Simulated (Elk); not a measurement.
# CuAu (P4/mmm) in Elk: settings compared

The runs below take CuAu through band structure, with PBEsol, LDA, PBE.

Program: Elk 11.2.3 (patched build). These are calculated values, not measurements. Logs are shortened: lines on timing, memory, paths and dates and some standing lists are left out, and cuts for length are marked.

## Step 1: The structure

The structure is tetragonal, space group P4/mmm (No. 123). Conventional cell: a = 2.811 Å, b = 2.811 Å, c = 3.685 Å, α = 90.00°, β = 90.00°, γ = 90.00°. Au (site symmetry 4/mmm) has 8 Cu at 2.71 Å and 4 Au at 2.81 Å as nearest neighbours. Around Cu (site symmetry 4/mmm) lie 8 Au at 2.71 Å and 4 Cu at 2.81 Å.

## Step 2: Band structure, PBEsol

File elk.in:

```
tasks
  0
  21

xctype
  22

rgkmax
  8.0

gmaxvr
  14.0

lmaxapw
  10

lmaxo
  10

nrmtscf
  1.5

nempty
  8

epspot
  1e-06

epsengy
  1e-05

maxscl
  120

stype
  3

swidth
  0.001837466

tforce
  .true.

plot1d
  8 80
  0.0 0.0 0.0
  0.0 0.5 0.0
  0.5 0.5 0.0
  0.0 0.0 0.0
  0.0 0.0 0.5
  0.0 0.5 0.5
  0.5 0.5 0.5
  0.0 0.0 0.5

sppath
  './'

avec
  5.31154667527 0.00000000000 0.00000000000
  0.00000000000 5.31154667527 0.00000000000
  0.00000000000 0.00000000000 6.96364076925

atoms
  2
  'Au.in'
  1
  0.0000000000 0.0000000000 0.0000000000   0.000 0.000 0.000
  'Cu.in'
  1
  0.5000000000 0.5000000000 0.5000000000   0.000 0.000 0.000

ngridk
  9 9 7
```

File Au.in:

```
 'Au'                                       : spsymb
 'gold'                                     : spname
  -79.0000                                  : spzn
   359048.0562                              : spmass
  0.225018E-06    2.4900    44.0868    700    : rminsp, rmt, rmaxsp, nrmt
  22                                        : nstsp
   1   0   1   2.00000  T                   : nsp, lsp, ksp, occsp, spcore
   2   0   1   2.00000  T
   2   1   1   2.00000  T
   2   1   2   4.00000  T
   3   0   1   2.00000  T
   3   1   1   2.00000  T
   3   1   2   4.00000  T
   3   2   2   4.00000  T
   3   2   3   6.00000  T
   4   0   1   2.00000  T
   4   1   1   2.00000  T
   4   1   2   4.00000  T
   4   2   2   4.00000  T
   4   2   3   6.00000  T
   4   3   3   6.00000  F
   4   3   4   8.00000  F
   5   0   1   2.00000  T
   5   1   1   2.00000  F
   5   1   2   4.00000  F
   5   2   2   4.00000  F
   5   2   3   6.00000  F
   6   0   1   1.00000  F
   1                                        : apword
    0.1500   0  F                           : apwe0, apwdm, apwve
   0                                        : nlx
   7                                        : nlorb
   0   2                                    : lorbl, lorbord
    0.1500   0  F                           : lorbe0, lorbdm, lorbve
    0.1500   1  F
   1   2                                    : lorbl, lorbord
    0.1500   0  F                           : lorbe0, lorbdm, lorbve
    0.1500   1  F
   2   2                                    : lorbl, lorbord
    0.1500   0  F                           : lorbe0, lorbdm, lorbve
    0.1500   1  F
   3   2                                    : lorbl, lorbord
    0.1500   0  F                           : lorbe0, lorbdm, lorbve
    0.1500   1  F
   3   2                                    : lorbl, lorbord
    0.1500   0  F                           : lorbe0, lorbdm, lorbve
   -2.9275   0  T
   1   2                                    : lorbl, lorbord
    0.1500   0  F                           : lorbe0, lorbdm, lorbve
   -2.0422   0  T
   2   2                                    : lorbl, lorbord
    0.1500   0  F                           : lorbe0, lorbdm, lorbve
   -0.2406   0  T
```

File Cu.in:

```
 'Cu'                                       : spsymb
 'copper'                                   : spname
  -29.0000                                  : spzn
   115837.2717                              : spmass
  0.371391E-06    2.1300    42.9740    500    : rminsp, rmt, rmaxsp, nrmt
  10                                        : nstsp
   1   0   1   2.00000  T                   : nsp, lsp, ksp, occsp, spcore
   2   0   1   2.00000  T
   2   1   1   2.00000  T
   2   1   2   4.00000  T
   3   0   1   2.00000  T
   3   1   1   2.00000  F
   3   1   2   4.00000  F
   3   2   2   4.00000  F
   3   2   3   6.00000  F
   4   0   1   1.00000  F
   1                                        : apword
    0.1500   0  F                           : apwe0, apwdm, apwve
   0                                        : nlx
   5                                        : nlorb
   0   2                                    : lorbl, lorbord
    0.1500   0  F                           : lorbe0, lorbdm, lorbve
    0.1500   1  F
   1   2                                    : lorbl, lorbord
    0.1500   0  F                           : lorbe0, lorbdm, lorbve
    0.1500   1  F
   2   2                                    : lorbl, lorbord
    0.1500   0  F                           : lorbe0, lorbdm, lorbve
    0.1500   1  F
   1   2                                    : lorbl, lorbord
    0.1500   0  F                           : lorbe0, lorbdm, lorbve
   -2.6152   0  T
   2   2                                    : lorbl, lorbord
    0.1500   0  F                           : lorbe0, lorbdm, lorbve
   -0.1918   0  T
```

Potentials or basis: APW+lo.

The run is started by

```console
> OMP_NUM_THREADS=2 elk
```

INFO.OUT:

```text
┌─────────────────────────┐
│ Elk code version 11.2.3 │
└─────────────────────────┘

All units are atomic (Hartree, Bohr, etc.)

┌─────────────────────────────────────────────────┐
│ Ground-state run starting from atomic densities │
└─────────────────────────────────────────────────┘

Lattice vectors :
   5.311546675       0.000000000       0.000000000
   0.000000000       5.311546675       0.000000000
   0.000000000       0.000000000       6.963640769

Reciprocal lattice vectors :
   1.182929510       0.000000000       0.000000000
   0.000000000       1.182929510       0.000000000
   0.000000000       0.000000000      0.9022845255

Unit cell volume      :    196.4619108
Brillouin zone volume :    1.262586791

Muffin-tin inner radius fraction :   0.1000000000E-01

Nuclei treated as point charges

Species : 1 (Au)
 parameters loaded from : Au.in
 name : gold
 nuclear charge    :   -79.00000000
 electronic charge :    79.00000000
 atomic mass :    359048.0562
 muffin-tin radius :    2.490000000
 number of radial points in muffin-tin :   1049
 inner part over the whole radius :   0.9889846651E-02
 number on inner part of muffin-tin    :    758
 approximate nuclear radius :   0.1033733540E-03
 number of mesh points to nuclear radius :    413
 atomic positions (lattice), magnetic fields (Cartesian) :
  1 :   0.00000000  0.00000000  0.00000000    0.00000000  0.00000000  0.00000000

Species : 2 (Cu)
 parameters loaded from : Cu.in
 name : copper
 nuclear charge    :   -29.00000000
 electronic charge :    29.00000000
 atomic mass :    115837.2717
 muffin-tin radius :    2.130000000
 number of radial points in muffin-tin :    749
 inner part over the whole radius :   0.9942229512E-02
 number on inner part of muffin-tin    :    533
 approximate nuclear radius :   0.7406004541E-04
 number of mesh points to nuclear radius :    268
 atomic positions (lattice), magnetic fields (Cartesian) :
  1 :   0.50000000  0.50000000  0.50000000    0.00000000  0.00000000  0.00000000

Total number of atoms per unit cell :    2
Total muffin-tin volume :    105.1463666
 ratio of muffin-tin to unit cell volume :   0.5351997557

Spin treatment :
 spin-unpolarised

Number of Bravais lattice symmetries :   16
Number of crystal symmetries         :   16
Crystal has inversion symmetry
Real symmetric eigensolver will be used

k-point grid :      9     9     7
k-point offset :    0.000000000       0.000000000       0.000000000
k-point set is reduced with full crystal symmetry group
Total number of k-points :       60

Muffin-tin radius times maximum |G+k| :    8.000000000
 using average radius
Maximum |G+k| for APW functions       :    3.463203463
Maximum (1/2)|G+k|²                   :    5.996889114
Maximum |G| for potential and density :    14.00000000
Constant for pseudocharge density :    9
 order of it for each species :   16  16
 order of it for pair densities of each species (exact exchange by exxq0 0: 20) :   15  11
Radial integration step length :    1

G-vector grid sizes :     24    24    32
Number of G-vectors :     9163

Maximum angular momentum used for
 APW functions            :   10
 outer part of muffin-tin :   10
 inner part of muffin-tin :    2

Total nuclear charge    :   -108.0000000
Total core charge       :    60.00000000
Total valence charge    :    48.00000000
Total excess charge     :    0.000000000
Total electronic charge :    108.0000000

Effective Wigner radius, rₛ :   0.7572779875

Number of empty states         :     16
Total number of valence states :     41
Total number of core states    :     60

Third-order local-orbitals added for an l without core states : T
Total number of local-orbitals :     60

Exchange-correlation functional :     22     0     0
 PBEsol, Phys. Rev. Lett. 100, 136406 (2008)
 gradient requirement :    1
 generalised gradient approximation (GGA)

Smearing type :    3
[... 16 lines left out ...]

Energies :
 Fermi                       :     0.21055193908459
 sum of occupied eigenvalues :     -12664.187078874
 electron kinetic            :      23546.397902118
 core electron kinetic       :      22491.485936561
 Coulomb                     :     -43817.654574188
 Coulomb potential           :     -35667.133079409
 nuclear-nuclear             :     -2028.3007889793
 electron-nuclear            :     -47960.419430304
 Madelung                    :     -25984.088034483
 xc potential                :     -543.45190158309
 exchange                    :     -418.41183970223
 correlation                 :     -7.0368829065361
 electron entropic           :    -0.24397796480917E-03
 total energy                :     -20696.705638656

Density of states at Fermi energy :    21.86769659
 (states/Hartree/unit cell)

Estimated indirect band gap :   0.3690626828E-02
 from k-point 42 to k-point 53
Estimated direct band gap   :   0.1971212352E-01
 at k-point 54

Charges :
 core                        :    60.00000000
 valence                     :    48.00000000
 interstitial                :    3.402351606
 muffin-tins (core leakage)
  species : 1 (Au)
   atom 1                    :    77.34200207     (  0.5732505365E-03)
  species : 2 (Cu)
   atom 1                    :    27.25564633     (  0.7864397141E-03)
 total in muffin-tins        :    104.5976484
 total calculated charge     :    107.9986365
 total charge                :    108.0000000
 error                       :   0.1363538932E-02

┌─────────────────┐
│ Loop number : 2 │
└─────────────────┘

Energies :
 Fermi                       :     0.21000059131396
 sum of occupied eigenvalues :     -12664.328515012
 electron kinetic            :      23546.994812976
 core electron kinetic       :      22491.580093161
 Coulomb                     :     -43818.215598745
 Coulomb potential           :     -35667.006160969
 nuclear-nuclear             :     -2028.3007889793
 electron-nuclear            :     -47961.671019480
 Madelung                    :     -25984.712518260
 xc potential                :     -544.31716701985
 exchange                    :     -418.45718698908
 correlation                 :     -7.0371458347191
 electron entropic           :    -0.22946215387069E-03
 total energy                :     -20696.715348054

Density of states at Fermi energy :    20.33282915
 (states/Hartree/unit cell)

Estimated indirect band gap :   0.3750168253E-02
 from k-point 42 to k-point 53
Estimated direct band gap   :   0.2031660885E-01
 at k-point 54

Charges :
 core                        :    60.00000000
 valence                     :    48.00000000
 interstitial                :    3.384923005
 muffin-tins (core leakage)
  species : 1 (Au)
   atom 1                    :    77.33271112     (  0.5720463815E-03)
  species : 2 (Cu)
   atom 1                    :    27.28236587     (  0.7832966050E-03)
 total in muffin-tins        :    104.6150770
 total calculated charge     :    107.9986408
 total charge                :    108.0000000
 error                       :   0.1359201230E-02

RMS change in Kohn-Sham potential (target) :   0.2158837764     (  0.1000000000E-05)
Absolute change in total energy (target)   :   0.9709397975E-02 (  0.1000000000E-04)

[... 15 loops left out; their totals and residuals stand in TOTENERGY.OUT and RMSDVS.OUT ...]

┌──────────────────┐
│ Loop number : 18 │
└──────────────────┘

Energies :
 Fermi                       :     0.32938178639683
 sum of occupied eigenvalues :     -12656.195422578
 electron kinetic            :      23561.381356149
 core electron kinetic       :      22492.450438538
 Coulomb                     :     -43831.244119604
 Coulomb potential           :     -35656.181311797
 nuclear-nuclear             :     -2028.3007889793
 electron-nuclear            :     -47998.877768012
 Madelung                    :     -26003.153463705
 xc potential                :     -561.39546692992
 exchange                    :     -419.44473713620
 correlation                 :     -7.0435767672063
 electron entropic           :    -0.13874304703843E-03
 total energy                :     -20696.351216101

Density of states at Fermi energy :    12.81962269
 (states/Hartree/unit cell)

Estimated indirect band gap :   0.3189296381E-02
 from k-point 36 to k-point 53
Estimated direct band gap   :   0.3422928224E-01
 at k-point 54

Charges :
 core                        :    60.00000000
 valence                     :    48.00000000
 interstitial                :    2.940425355
 muffin-tins (core leakage)
  species : 1 (Au)
   atom 1                    :    77.46111620     (  0.5190112541E-03)
  species : 2 (Cu)
   atom 1                    :    27.59845845     (  0.7196299390E-03)
 total in muffin-tins        :    105.0595746
 total calculated charge     :    107.9987576
 total charge                :    108.0000000
 error                       :   0.1242449633E-02

RMS change in Kohn-Sham potential (target) :   0.1837821909E-07 (  0.1000000000E-05)
Absolute change in total energy (target)   :   0.6855560059E-05 (  0.1000000000E-04)

Convergence targets achieved

┌──────────────────┐
│ Loop number : 19 │
└──────────────────┘

Energies :
 Fermi                       :     0.32938180163448
 sum of occupied eigenvalues :     -12656.195421417
 electron kinetic            :      23561.381357376
 core electron kinetic       :      22492.450439043
 Coulomb                     :     -43831.244119708
 Coulomb potential           :     -35656.181311970
 nuclear-nuclear             :     -2028.3007889793
 electron-nuclear            :     -47998.877768075
 Madelung                    :     -26003.153463723
 xc potential                :     -561.39546682275
 exchange                    :     -419.44473712461
 correlation                 :     -7.0435767659188
 electron entropic           :    -0.13874304491176E-03
 total energy                :     -20696.351214966

Density of states at Fermi energy :    12.81962244
 (states/Hartree/unit cell)

Estimated indirect band gap :   0.3189296601E-02
 from k-point 36 to k-point 53
Estimated direct band gap   :   0.3422928317E-01
 at k-point 54

Charges :
 core                        :    60.00000000
 valence                     :    48.00000000
 interstitial                :    2.940425328
 muffin-tins (core leakage)
  species : 1 (Au)
   atom 1                    :    77.46111622     (  0.5190112490E-03)
  species : 2 (Cu)
   atom 1                    :    27.59845845     (  0.7196299324E-03)
 total in muffin-tins        :    105.0595747
 total calculated charge     :    107.9987576
 total charge                :    108.0000000
 error                       :   0.1242449622E-02

┌──────────────────────────────┐
│ Self-consistent loop stopped │
└──────────────────────────────┘

Warning : core states of species 1 leak from the muffin-tin :   0.5190112490E-03

Warning : core states of species 2 leak from the muffin-tin :   0.7196299324E-03

Wrote STATE.OUT

Warning : forces can be off the total's slope at a low rgkmax or by a GGA

Forces :
 species :    1 (Au)
  atom :    1
   Hellmann-Feynman          :     0.00000000    0.00000000    0.00000000
   IBS                       :     0.00000000    0.00000000    0.00000000
   total force               :     0.00000000    0.00000000    0.00000000
   total magnitude           :     0.00000000
 species :    2 (Cu)
  atom :    1
   Hellmann-Feynman          :    -0.00000000    0.00000000    0.00000000
   IBS                       :     0.00000000    0.00000000    0.00000000
   total force               :     0.00000000    0.00000000    0.00000000
   total magnitude           :     0.00000000
```

It took 63 s on 2 threads of Arm Neoverse V1, shared host; peak memory 0.14 GiB.

What came out:

| Quantity | Value |
| --- | --- |
| Free energy | -563176.4068 eV |
| Band gap along the path | none (metal or under the smearing width) |
| Density of states at the Fermi level | 0.47 states/eV per cell |

Levels at the corners of the path, in eV from the Fermi level:
```tsv
point	band 21	band 22	band 23	band 24	band 25	band 26	band 27	band 28
Γ	-2.06	-1.60	-1.38	-1.38	2.06	8.04	10.01	10.01
X	-2.90	-2.33	-2.12	-0.80	-0.10	9.40	9.52	11.34
M	-1.54	-1.29	-1.29	0.62	0.62	5.17	6.85	10.02
Γ	-2.06	-1.60	-1.38	-1.38	2.06	8.04	10.01	10.01
Z	-2.67	-2.29	-2.26	-2.26	-1.90	14.33	14.59	14.59
R	-1.65	-1.52	-1.47	-1.09	-1.08	2.71	4.39	15.91
A	-2.06	-1.57	-1.54	5.32	5.51	5.51	6.18	6.93
Z	-2.67	-2.29	-2.26	-2.26	-1.90	14.33	14.59	14.59
```

Caveat: spin-orbit coupling is left out, which moves the levels of the heavy elements; some core charge leaks from the spheres.

[end of part 1 of 3]
